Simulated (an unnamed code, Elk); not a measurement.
**unnamed-code LAPW against Elk on TiO2**

```xyz
6
Lattice="4.5940 0.0000 0.0000 0.0000 4.5940 0.0000 0.0000 0.0000 2.9590" Properties=species:S:1:pos:R:3 pbc="T T T"
Ti    0.0000    0.0000    0.0000
Ti    2.2970    2.2970    1.4795
O     1.4058    1.4058    0.0000
O     0.8912    3.7028    1.4795
O     3.1882    3.1882    0.0000
O     3.7028    0.8912    1.4795
```

Atoms are numbered in the order listed.

The geometry is COD entry 9007432, unchecked; take it as a test cell.

Methods: DFT, PBE, all-electron LAPW, scalar-relativistic (unnamed code); DFT, PBE, all-electron APW+lo, Dirac cores, scalar-relativistic bands (Elk 11.2.3 with local patches).

For LAPW: a Γ-centred 7×7×10 k mesh, Fermi–Dirac smearing of 0.05 eV, basis error target 0.5 meV/atom, no spin polarisation. Elk uses a Γ-centred 5×5×8 k mesh, Fermi–Dirac smearing of 0.0544 eV, R·Kmax = 7.5 on the mean sphere radius, lmax = 10.

Levels are in eV from the valence-band top of each run, named by the unnamed code's filling and matched by band index.

| quantity | unnamed code | Elk | difference |
| --- | --- | --- | --- |
| band gap (eV) | 1.928 | 1.924 | -0.004 |
| third level below zero at Γ (0.000, 0.000, 0.000) | -0.419 | -0.428 | -0.009 |
| lowest empty level at Γ (0.000, 0.000, 0.000) | 1.928 | 1.924 | -0.004 |
| third empty level at Γ (0.000, 0.000, 0.000) | 2.465 | 2.462 | -0.003 |
| third level below zero at X (0.000, 0.500, 0.000) | -1.609 | -1.619 | -0.010 |
| highest filled level at X (0.000, 0.500, 0.000) | -0.739 | -0.741 | -0.002 |
| lowest empty level at X (0.000, 0.500, 0.000) | 2.612 | 2.608 | -0.004 |
| third empty level at X (0.000, 0.500, 0.000) | 3.043 | 3.039 | -0.004 |
| third level below zero at R (0.000, 0.500, 0.500) | -2.035 | -2.042 | -0.007 |
| highest filled level at R (0.000, 0.500, 0.500) | -1.014 | -1.017 | -0.003 |
| lowest empty level at R (0.000, 0.500, 0.500) | 1.947 | 1.944 | -0.003 |
| third empty level at R (0.000, 0.500, 0.500) | 3.221 | 3.212 | -0.009 |

**Question.** How closely do the listed levels (all under 8 eV) agree, and where least?

**Answer.** On average within 5 meV; the largest difference is 10 meV, for the third level below zero at X (0.000, 0.500, 0.000). Mesh, smearing or basis can differ between the runs, so the differences give a measure of numerical error and don't rank the programs.

Wall time with 6 atoms in the input: unnamed code, 57 s on 2 threads of Intel Xeon Platinum 8488C (Sapphire Rapids). The hosts were shared, so the times are rough. The unnamed code was a development build.
